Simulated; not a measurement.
# TaSe2 (P-3m1): further runs

Aim: see how the results for TaSe2 move with the level of theory and the settings. Levels: BLYP+D4, PBE. Tasks: relaxation of cell and atoms, single point.

All numbers are computed with an electronic-structure code; they aren't measurements. Logs are shortened: lines on timing, memory, paths and dates and some standing lists are left out, and cuts for length are marked.

**1. The crystal as given**

The structure is trigonal, space group P-3m1 (No. 164). Conventional cell: a = 3.510 Å, b = 3.510 Å, c = 6.600 Å, α = 90.00°, β = 90.00°, γ = 120.00°. Around Ta (site symmetry -3m) lie 6 Se at 2.60 Å. Around Se (site symmetry 3m) lie 3 Ta at 2.60 Å.

The cell is a database's computed one.

**2. Relaxation of cell and atoms, BLYP+D4**

input.yaml reads:

```yaml
crystal:
  lattice:
    - [3.5098476785, 0.0, 0.0]
    - [-1.7549238393, 3.039617253, 0.0]
    - [0.0, 0.0, 6.59959885]
  atoms:
    - { symbol: Ta, position: [0.0, 0.0, 0.0] }
    - { symbol: Se, position: [0.3333333333, 0.6666666667, 0.24660727] }
    - { symbol: Se, position: [0.6666666667, 0.3333333333, 0.75339273] }
hamiltonian:
  xc: blyp
  pseudopotentials: { kind: paw }
  dispersion: d4
kpoints:
  mp_grid: { grid: [9, 9, 4] }
scf:
  occupations: { method: fermi_dirac, width: 0.05 }
output:
  forces: true
  stress: true
relax:
  f_tol: 0.01
  max_steps: 40
  cell: { stress_tol: 0.05 }
```

Potentials or basis: built-in PAW.

Command:

```console
dft run input.yaml --threads 2 --pin off --max-ram 5632MiB --backend cpu --events-out ev --progress --plain --runs-dir out
```

The program printed:

```text
Warning: RAYON_NUM_THREADS=2 ignored (pool sized by the plan → 2); use --threads N
Engine: dft, x86_64-unknown-linux-gnu
Pseudopotentials: kind: paw
Pseudopotential: Ta, paw, valence charge 13, recommended cutoff 420 eV (normal), Ta.paw
Pseudopotential: Se, paw, valence charge 16, recommended cutoff 420 eV (normal), Se.paw
Functional definition: BLYP
  parameter beta = 0.0042
  parameter a = 0.04918
  parameter b = 0.132
  parameter c = 0.2533
  parameter d = 0.349
  exchange = b88_x(beta = beta)
  correlation = lyp_c(a = a, b = b, c = c, d = d)
Crystal: 3 atoms, lattice volume = 70.408 Å³
Basis set: ecut = 420 eV, 1349 PW (Γ), exchange–correlation on 48×48×90 points (8 copies of the dense FFT grid, shifted against one another)
Bands: 27, of which v1, the nominal top of the filled ones, is band 23 counted from 1 (22 counted from 0)
Symmetry: 12 space group operations
Space group: P-3m1 (ITA 164), of the structure as read, at distance tolerance 4.1e-5 Å
k-points: 43 of 324
Non-local potential: Ta, projectors of the file, l = 0: 3, l = 1: 2, l = 2: 2, l = 3: 1
Non-local potential: Se, projectors of the file, l = 0: 2, l = 1: 2, l = 2: 3, l = 3: 1
PAW form: soft (Blöchl's): semilocal exchange-correlation on the pseudo side does not see the compensation charge
PAW frozen core: Ta, regenerated for the run's functional, and the local potential with it (the file was generated under x = pbe(κ = 0.804, μ = 0.2195149727645171), c = pbe(β = 0.06672455060314922))
PAW frozen core: Se, regenerated for the run's functional, and the local potential with it (the file was generated under x = pbe(κ = 0.804, μ = 0.2195149727645171), c = pbe(β = 0.06672455060314922))
PAW one-centre angular grid: Ta, 590 points (default); XC on 64 Gauss nodes
PAW one-centre angular grid: Se, 590 points (default); XC on 64 Gauss nodes
Initial density: superposition of atomic densities (neutral atoms: chi_scale 0, normalization atom), corrected by the library's trained network
Initial wavefunctions: pseudopotential atomic-orbital guess
Functional: x = b88, c = lyp
SCF iter   1: F=—  HF=-20920.739149 eV  |F-HF|=—  |Δ(HF+E_count)|=         —  Δρ=8.66e-3  dr2=9.47e-2  ethr=1.77e-3  ⟨swp⟩=5.9  Hψ=4826  notcnv=0
preconditioner: auto → LDOS  [metal: Δε(μ)=0.029 eV  Ē_g=8.230 eV  σ=0.050 eV  W_gap=0.14  n_scr=22 (ndim 8)  ℏωp=18.2 eV  f_vac=0.097  D(μ)=2.13/eV (n_scr^D=22)  β→1.0]
SCF iter   2: F=—  HF=-20920.720983 eV  |F-HF|=—  |Δ(HF+E_count)|=   1.82e-2  Δρ=3.93e-3  dr2=1.63e-2  ethr=2.10e-4  ⟨swp⟩=2.0  Hψ=2044  notcnv=0
SCF iter   3: F=—  HF=-20920.718618 eV  |F-HF|=—  |Δ(HF+E_count)|=   2.36e-3  Δρ=6.95e-4  dr2=5.81e-4  ethr=3.62e-5  ⟨swp⟩=3.0  Hψ=2128  notcnv=0
SCF iter   4: F=—  HF=-20920.718552 eV  |F-HF|=—  |Δ(HF+E_count)|=   6.60e-5  Δρ=2.26e-4  dr2=3.76e-5  ethr=1.29e-6  ⟨swp⟩=2.0  Hψ=2087  notcnv=0
SCF iter   5: F=—  HF=-20920.718552 eV  |F-HF|=—  |Δ(HF+E_count)|=   6.48e-7  Δρ=6.99e-5  dr2=3.69e-6  ethr=8.35e-8  ⟨swp⟩=2.0  Hψ=2089  notcnv=0
SCF iter   6: F=—  HF=-20920.718554 eV  |F-HF|=—  |Δ(HF+E_count)|=   2.65e-6  Δρ=2.20e-5  dr2=3.64e-7  ethr=8.19e-9  ⟨swp⟩=2.0  Hψ=1530  notcnv=0
SCF iter   7: F=-20920.718554 eV  HF=-20920.718554 eV  |F-HF|=6.33e-8  |Δ(HF+E_count)|=   1.02e-7  Δρ=6.50e-6  dr2=7.52e-8  ethr=2.22e-10  ⟨swp⟩=5.0  Hψ=4081  notcnv=0
SCF 1 converged in 7 iterations: F = -20920.718554 eV  dr2 = 7.52e-8
relax step   1: F+E_penalty+E_count = -20920.71855430 eV  Δ(F+E_penalty+E_count) = +0.000e0 eV  max|allowed force component| = 5.646e-1 eV/Å  Δτ_max = 0.0000 Å  P = +1.629 GPa  Ω = 70.408 Å³  (7 SCF iters, dr2 threshold 1.00e-7 eV, accepted)
Crystal: 3 atoms, lattice volume = 66.289 Å³
Basis set: ecut = 420 eV, 1287 PW (Γ), exchange–correlation on 48×48×90 points (8 copies of the dense FFT grid, shifted against one another)
Initial density: handed on by an earlier stage of this run
Initial wavefunctions: those handed on with the density
iter 1 solved again at ethr=8.83e-4 eV; its pass at ethr=3.10e-3 eV (dr2=3.97e-1 eV) is discarded
SCF iter   1: F=—  HF=-20920.798964 eV  |F-HF|=—  |Δ(HF+E_count)|=         —  Δρ=1.58e-2  dr2=4.01e-1  ethr=8.83e-4  ⟨swp⟩=1.0  Hψ=6862  notcnv=0
preconditioner: auto → LDOS  [metal: Δε(μ)=0.056 eV  Ē_g=7.931 eV  σ=0.050 eV  W_gap=0.25  n_scr=22 (ndim 8)  ℏωp=18.8 eV  f_vac=0.019  D(μ)=1.69/eV (n_scr^D=10)  β→1.0]
SCF iter   2: F=—  HF=-20920.790844 eV  |F-HF|=—  |Δ(HF+E_count)|=   8.12e-3  Δρ=1.14e-2  dr2=3.08e-1  ethr=8.83e-4  ⟨swp⟩=3.0  Hψ=2475  notcnv=0
SCF iter   3: F=—  HF=-20920.725769 eV  |F-HF|=—  |Δ(HF+E_count)|=   6.51e-2  Δρ=1.22e-3  dr2=7.94e-4  ethr=6.84e-4  ⟨swp⟩=2.7  Hψ=1822  notcnv=0
SCF iter   4: F=—  HF=-20920.725921 eV  |F-HF|=—  |Δ(HF+E_count)|=   1.52e-4  Δρ=3.28e-4  dr2=7.34e-5  ethr=1.76e-6  ⟨swp⟩=2.0  Hψ=2218  notcnv=0
SCF iter   5: F=—  HF=-20920.725907 eV  |F-HF|=—  |Δ(HF+E_count)|=   1.33e-5  Δρ=6.88e-5  dr2=3.81e-6  ethr=1.63e-7  ⟨swp⟩=2.0  Hψ=2089  notcnv=0
SCF iter   6: F=-20920.725907 eV  HF=-20920.725907 eV  |F-HF|=1.88e-7  |Δ(HF+E_count)|=   1.90e-7  Δρ=1.73e-5  dr2=9.19e-8  ethr=6.67e-10  ⟨swp⟩=5.0  Hψ=5217  notcnv=0
SCF 2 converged in 6 iterations: F = -20920.725907 eV  dr2 = 9.19e-8
relax step   2: F+E_penalty+E_count = -20920.72590738 eV  Δ(F+E_penalty+E_count) = -7.353e-3 eV  max|allowed force component| = 8.425e-1 eV/Å  Δτ_max = 0.1883 Å  P = -3.146 GPa  Ω = 66.289 Å³  energy of the carried Pulay correction = +7.182e-4 eV  (6 SCF iters, dr2 threshold 3.00e-7 eV, accepted)
Crystal: 3 atoms, lattice volume = 67.510 Å³
iter 1 solved again at ethr=1.61e-4 eV; its pass at ethr=3.10e-3 eV (dr2=7.25e-2 eV) is discarded
SCF iter   1: F=—  HF=-20920.791370 eV  |F-HF|=—  |Δ(HF+E_count)|=         —  Δρ=6.24e-3  dr2=6.73e-2  ethr=1.61e-4  ⟨swp⟩=2.0  Hψ=5666  notcnv=0
preconditioner: auto → LDOS  [metal: Δε(μ)=0.048 eV  Ē_g=8.111 eV  σ=0.050 eV  W_gap=0.23  n_scr=22 (ndim 8)  ℏωp=18.6 eV  f_vac=0.044  D(μ)=1.85/eV (n_scr^D=10)  β→1.0]
SCF iter   2: F=—  HF=-20920.786627 eV  |F-HF|=—  |Δ(HF+E_count)|=   4.74e-3  Δρ=4.20e-3  dr2=3.33e-2  ethr=1.49e-4  ⟨swp⟩=3.3  Hψ=2256  notcnv=0
SCF iter   3: F=—  HF=-20920.779201 eV  |F-HF|=—  |Δ(HF+E_count)|=   7.43e-3  Δρ=5.61e-4  dr2=3.22e-4  ethr=7.41e-5  ⟨swp⟩=2.0  Hψ=1684  notcnv=0
SCF iter   4: F=—  HF=-20920.779216 eV  |F-HF|=—  |Δ(HF+E_count)|=   1.53e-5  Δρ=1.32e-4  dr2=2.22e-5  ethr=7.15e-7  ⟨swp⟩=2.0  Hψ=2041  notcnv=0
SCF iter   5: F=—  HF=-20920.779211 eV  |F-HF|=—  |Δ(HF+E_count)|=   5.41e-6  Δρ=3.62e-5  dr2=5.26e-7  ethr=4.93e-8  ⟨swp⟩=2.0  Hψ=2093  notcnv=0
SCF iter   6: F=-20920.779211 eV  HF=-20920.779211 eV  |F-HF|=2.88e-8  |Δ(HF+E_count)|=   8.44e-8  Δρ=1.30e-5  dr2=1.03e-7  ethr=6.67e-10  ⟨swp⟩=4.9  Hψ=4567  notcnv=0
SCF 3 converged in 6 iterations: F = -20920.779211 eV  dr2 = 1.03e-7
relax step   3: F+E_penalty+E_count = -20920.77921065 eV  Δ(F+E_penalty+E_count) = -5.330e-2 eV  max|allowed force component| = 1.233e-1 eV/Å  Δτ_max = 0.0716 Å  P = -0.923 GPa  Ω = 67.510 Å³  energy of the carried Pulay correction = +5.010e-4 eV  (6 SCF iters, dr2 threshold 3.00e-7 eV, accepted)
Crystal: 3 atoms, lattice volume = 66.512 Å³
iter 1 solved again at ethr=1.26e-5 eV; its pass at ethr=3.10e-3 eV (dr2=5.66e-3 eV) is discarded
SCF iter   1: F=—  HF=-20920.784951 eV  |F-HF|=—  |Δ(HF+E_count)|=         —  Δρ=1.80e-3  dr2=6.24e-3  ethr=1.26e-5  ⟨swp⟩=2.0  Hψ=6190  notcnv=0
preconditioner: auto → LDOS  [metal: Δε(μ)=0.055 eV  Ē_g=8.120 eV  σ=0.050 eV  W_gap=0.26  n_scr=22 (ndim 8)  ℏωp=18.8 eV  f_vac=0.033  D(μ)=1.94/eV (n_scr^D=22)  β→1.0]
SCF iter   2: F=—  HF=-20920.784349 eV  |F-HF|=—  |Δ(HF+E_count)|=   6.02e-4  Δρ=1.11e-3  dr2=2.39e-3  ethr=1.26e-5  ⟨swp⟩=2.8  Hψ=2104  notcnv=0
SCF iter   3: F=—  HF=-20920.783836 eV  |F-HF|=—  |Δ(HF+E_count)|=   5.13e-4  Δρ=1.78e-4  dr2=3.60e-5  ethr=5.30e-6  ⟨swp⟩=2.0  Hψ=1528  notcnv=0
SCF iter   4: F=—  HF=-20920.783835 eV  |F-HF|=—  |Δ(HF+E_count)|=   1.61e-6  Δρ=5.44e-5  dr2=2.54e-6  ethr=7.99e-8  ⟨swp⟩=2.0  Hψ=2019  notcnv=0
SCF iter   5: F=-20920.783835 eV  HF=-20920.783835 eV  |F-HF|=3.38e-8  |Δ(HF+E_count)|=   7.87e-8  Δρ=1.75e-5  dr2=1.49e-7  ethr=6.67e-10  ⟨swp⟩=5.0  Hψ=5223  notcnv=0
SCF 4 converged in 5 iterations: F = -20920.783835 eV  dr2 = 1.49e-7
relax step   4: F+E_penalty+E_count = -20920.78383451 eV  Δ(F+E_penalty+E_count) = -4.624e-3 eV  max|allowed force component| = 4.654e-3 eV/Å  Δτ_max = 0.0126 Å  P = +0.064 GPa  Ω = 66.512 Å³  energy of the carried Pulay correction = +6.783e-4 eV  (5 SCF iters, dr2 threshold 3.00e-7 eV, accepted)
Crystal: 3 atoms, lattice volume = 66.524 Å³
iter 1 solved again at ethr=5.19e-8 eV; its pass at ethr=3.10e-3 eV (dr2=2.33e-5 eV) is discarded
SCF iter   1: F=—  HF=-20920.783860 eV  |F-HF|=—  |Δ(HF+E_count)|=         —  Δρ=1.19e-4  dr2=2.39e-5  ethr=5.19e-8  ⟨swp⟩=2.5  Hψ=5749  notcnv=0
preconditioner: auto → LDOS  [metal: Δε(μ)=0.053 eV  Ē_g=8.131 eV  σ=0.050 eV  W_gap=0.25  n_scr=22 (ndim 8)  ℏωp=18.8 eV  f_vac=0.033  D(μ)=1.94/eV (n_scr^D=22)  β→1.0]
SCF iter   2: F=—  HF=-20920.783861 eV  |F-HF|=—  |Δ(HF+E_count)|=   6.24e-7  Δρ=6.26e-5  dr2=4.47e-6  ethr=5.19e-8  ⟨swp⟩=2.0  Hψ=1518  notcnv=0
SCF iter   3: F=—  HF=-20920.783860 eV  |F-HF|=—  |Δ(HF+E_count)|=   7.28e-7  Δρ=9.88e-6  dr2=1.47e-7  ethr=9.93e-9  ⟨swp⟩=3.0  Hψ=2018  notcnv=0
SCF iter   4: F=-20920.783860 eV  HF=-20920.783860 eV  |F-HF|=6.82e-9  |Δ(HF+E_count)|=   2.10e-8  Δρ=2.88e-6  dr2=6.33e-9  ethr=5.27e-11  ⟨swp⟩=5.0  Hψ=5188  notcnv=0
SCF 5 converged in 4 iterations: F = -20920.783860 eV  dr2 = 6.33e-9
relax step   5: F+E_penalty+E_count = -20920.78385978 eV  Δ(F+E_penalty+E_count) = -2.527e-5 eV  max|allowed force component| = 5.985e-4 eV/Å  Δτ_max = 0.0007 Å  P = +0.016 GPa  Ω = 66.524 Å³  energy of the carried Pulay correction = +6.762e-4 eV  (4 SCF iters, dr2 threshold 2.37e-8 eV, accepted)
Initial wavefunctions: pseudopotential atomic-orbital guess (no wavefunctions were taken with the density)
iter 1 solved again at ethr=2.06e-8 eV; its pass at ethr=3.10e-3 eV (dr2=9.29e-6 eV) is discarded
SCF iter   1: F=—  HF=-20920.782824 eV  |F-HF|=—  |Δ(HF+E_count)|=         —  Δρ=2.11e-4  dr2=9.00e-7  ethr=2.06e-8  ⟨swp⟩=3.6  Hψ=8049  notcnv=0
preconditioner: auto → LDOS  [metal: Δε(μ)=0.053 eV  Ē_g=8.130 eV  σ=0.050 eV  W_gap=0.25  n_scr=22 (ndim 8)  ℏωp=18.8 eV  f_vac=0.034  D(μ)=1.94/eV (n_scr^D=22)  β→1.0]
SCF iter   2: F=—  HF=-20920.783336 eV  |F-HF|=—  |Δ(HF+E_count)|=   5.12e-4  Δρ=7.71e-6  dr2=4.56e-8  ethr=2.00e-9  ⟨swp⟩=2.0  Hψ=2089  notcnv=0
SCF iter   3: F=—  HF=-20920.783336 eV  |F-HF|=—  |Δ(HF+E_count)|=   4.87e-7  Δρ=7.38e-6  dr2=3.40e-8  ethr=1.01e-10  ⟨swp⟩=2.0  Hψ=2089  notcnv=0
SCF iter   4: F=—  HF=-20920.783336 eV  |F-HF|=—  |Δ(HF+E_count)|=   3.30e-7  Δρ=1.66e-6  dr2=1.22e-9  ethr=7.56e-11  ⟨swp⟩=2.0  Hψ=2083  notcnv=0
SCF iter   5: F=—  HF=-20920.783336 eV  |F-HF|=—  |Δ(HF+E_count)|=   1.93e-8  Δρ=2.77e-7  dr2=4.37e-11  ethr=2.71e-12  ⟨swp⟩=2.0  Hψ=2088  notcnv=0
SCF iter   6: F=-20920.783336 eV  HF=-20920.783336 eV  |F-HF|=0.00e0  |Δ(HF+E_count)|=  2.69e-10  Δρ=6.62e-8  dr2=4.59e-12  ethr=1.00e-12  ⟨swp⟩=6.0  Hψ=5457  notcnv=0
SCF 6 converged in 6 iterations: F = -20920.783336 eV  dr2 = 4.59e-12
relax step   6: F+E_penalty+E_count = -20920.78333613 eV  Δ(F+E_penalty+E_count) = +5.236e-4 eV  max|allowed force component| = 9.077e-4 eV/Å  Δτ_max = 0.0000 Å  P = +0.010 GPa  Ω = 66.524 Å³  stress off target by 1.72e-2 GPa  SCF on the basis re-selected at this cell (its energy is not comparable with the rows above)  (6 SCF iters)
basis re-selected at this cell: Δ(F+E_penalty+E_count) = +5.236e-4 eV, ΔP = -0.006 GPa vs the last step (what re-selecting the basis moved, of the pressure what is left beyond the Pulay correction that the steps carried, after the strain that the cell walked since its last selection, with what the two solves' SCF thresholds leave and, on support functions, any second-order correction that the steps lacked; it is no measure of the basis error at this ecutwfc). This SCF's stress stands 1.72e-2 GPa from its target on what of the cell is left free (relax.cell.stress_tol is 5.00e-2 GPa) and its largest allowed force component is 9.08e-4 eV/Å (relax.f_tol is 1.00e-2 eV/Å): within both
SCF converged after 6 iterations
Free energy (F): -20920.783336 eV
Harris-Foulkes:  -20920.783336 eV  (|F-HF|=0.00e0)
Internal energy: -20920.767661 eV  (E = F + TS)
E sigma→0 (E₀):  -20920.775498 eV
Entropy (-TS):   -0.015675 eV (-5.225 meV/atom)
Fermi energy:    12.074367 eV
--- Per-component energies (eV) ---
  E_band       = -859.324826
  E_kinetic    = 605.415791
  E_local      = -5486.480713  (includes V_loc(G=0)·N_el)
  E_nonlocal   = -1184.116013
  E_hartree    = 2635.930595
  E_xc         = -421.948524
  E_vxc        = -392.912869  (∫ρ·V_xc dr)
  E_paw        = -12271.599474  (= ΣΔE_a)
  E_vpaw       = 326.908797  (= ΣTr[D̂ρ^β])
  E_aug_tail   = -0.001044  (compensation charges beyond the density's cutoff)
  E_ewald      = -4796.641577
  E_disp       = -2.084103  (pairwise vdW)
  E_core_change = 0.757402  (= ΣΔE_core)
  E_smearing   = -0.015675  (= −TS)
  E_closure    = 0.000000  (closes the sum)
  Σ components = -20920.783336   (vs F -20920.783336, Δ=0.00e0)
--- Forces (eV/Å), atoms counted from 1 ---
  atom   1  Ta     0.00000000     0.00000000     0.00000000
  atom   2  Se    -0.00000000     0.00000000     0.00090768
  atom   3  Se     0.00000000    -0.00000000    -0.00090768
  max |Σ_I F_I| component: 2.31e-18 eV/Å
--- Stress (GPa, compression-positive) ---
        0.017193       0.000000      -0.000000
        0.000000       0.017193       0.000000
        0.000000       0.000000      -0.004607
  P = ⅓ Tr σ = 0.0099 GPa (0.099 kbar)
--- Relaxed structure (5 steps of the walk, 5 accepted, 1 SCFs on fresh bases) ---
  F+E_penalty+E_count = -20920.78333613 eV   max|allowed force component| = 9.077e-4 eV/Å   (the final SCF, on the basis selected at the relaxed cell)
  cell:  # Å, volume = 66.5239 Å³
    - [3.520761714461142, 2.8957299068054728e-11, -2.510096563087307e-33]
    - [-1.7603808572556487, 3.0490690853805242, -6.306020899389524e-33]
    - [-4.719757638522822e-33, -1.6416548307905467e-32, 6.19689330700797]
  atoms:
    - { symbol: Ta, position: [-1.7008162873368727e-34, 1.2320182013465564e-34, -1.4073580564611372e-18] }
    - { symbol: Se, position: [0.3333333333333333, 0.6666666666666665, 0.2663081711421335] }
    - { symbol: Se, position: [0.6666666666666666, 0.33333333333333337, 0.7336918288578667] }
```

Run time: 3.6 s. Hardware: 2 threads of AMD EPYC 9R45 (Zen 5), shared host; peak memory 0.45 GiB.

What came out:

```yaml
Free_energy: -20920.7833 eV
Relaxed_volume: 22.17 Å³/atom
Relaxed_cell: a = 3.521 Å, b = 3.521 Å, c = 6.197 Å, α = 90.00°, β = 90.00°, γ = 120.00°
Space_group_after_relaxing_to_0.05_Å: P-3m1 (No. 164)
Energy_gained_by_relaxing: 21.6 meV/atom
Ionic_steps: 6
Pressure_after_relaxing: 0.0 GPa
```

Step by step:
```csv
step,energy change (eV),largest force (eV/Å),volume (Å³)
1,0.0000,0.5646,70.41
2,-0.0074,0.8425,66.29
3,-0.0607,0.1233,67.51
4,-0.0653,0.0047,66.51
5,-0.0653,0.0006,66.52
6,-0.0648,0.0009,66.52
```

Final structure:
```
Ta Se
1.0
     3.52076    0.00000    0.00000
    -1.76038    3.04907    0.00000
     0.00000    0.00000    6.19689
Ta Se
1 2
Direct
  0.00000 0.00000 0.00000
  0.33333 0.66667 0.26631
  0.66667 0.33333 0.73369
```

Caveat: the plane-wave basis is chosen anew once the cell has moved, so the energies of steps on either side of that aren't comparable; the PAW data sets come from PBE, with cores solved anew for the run's functional, which leaves a small shift of forces and pressure. The run has no spin-orbit coupling, so splittings on Ta are missing.

(Part 1 of 2 ends here.)
